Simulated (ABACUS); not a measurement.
## Pa in ABACUS: convergence with radius

Crystal: Pa.

```
Pa
1.0
    -1.95109    1.96215    1.65500
     1.96920   -1.91456    1.61927
     1.95634    1.91981   -1.59732
Pa
1
Direct
  0.99106 0.04513 0.05711
```

The cell isn't the ideal one: cell strained at random.

```yaml
Program: ABACUS 3.10.1
Task: convergence study
Functional: RPBE
Potentials_or_basis: PseudoDojo NC SR 0.4.1 PBE standard, unnamed-code NC actinides
Cutoff: 1361 eV
Density_cutoff: 5442 eV
Basis: TZDP LCAO (the cutoffs set its grid)
k_mesh: 8 × 8 × 8
Occupations: methfessel-paxton, width 0.1 eV
Spin: no spin polarisation
```

These are the settings of the first run; the series varies radius, with any setting tied to it.

Hardware: 4 MPI ranks on Intel(R) Xeon(R) Platinum 8375C CPU @ 2.90GHz (Ice Lake), with other jobs on the host.

| radius | energy less the tightest run, at zero smearing (meV/atom) | pressure (GPa) | SCF cycles | CPU time (s) |
| --- | --- | --- | --- | --- |
| 4.5 bohr | 4636.76 | -107.64 | 10 | 42 |
| 5 bohr | 721.74 | -26.32 | 10 | 56 |
| 6 bohr | 6.55 | 1.04 | 11 | 61 |
| 7 bohr | 29.34 | 1.43 | 11 | 98 |
| 8 bohr | 8.37 | 0.89 | 11 | 130 |
| 9 bohr | -5.26 | 1.32 | 10 | 160 |
| 10 bohr | 0.00 | 1.38 | 10 | 250 |

Against the tightest run, the pressure stays within 0.1 GPa from 9 bohr on. Not settled before the last step: the energy (to 1 meV/atom). The tightest run that finished is the yardstick and may itself not be fully converged.

Caveat, for the tightest run too: the atomic orbitals were generated for these runs and aren't a published set; the potentials were made for another functional, which shifts forces and pressure; the basis of atomic orbitals isn't converged, which shifts pressures, moduli and gaps.
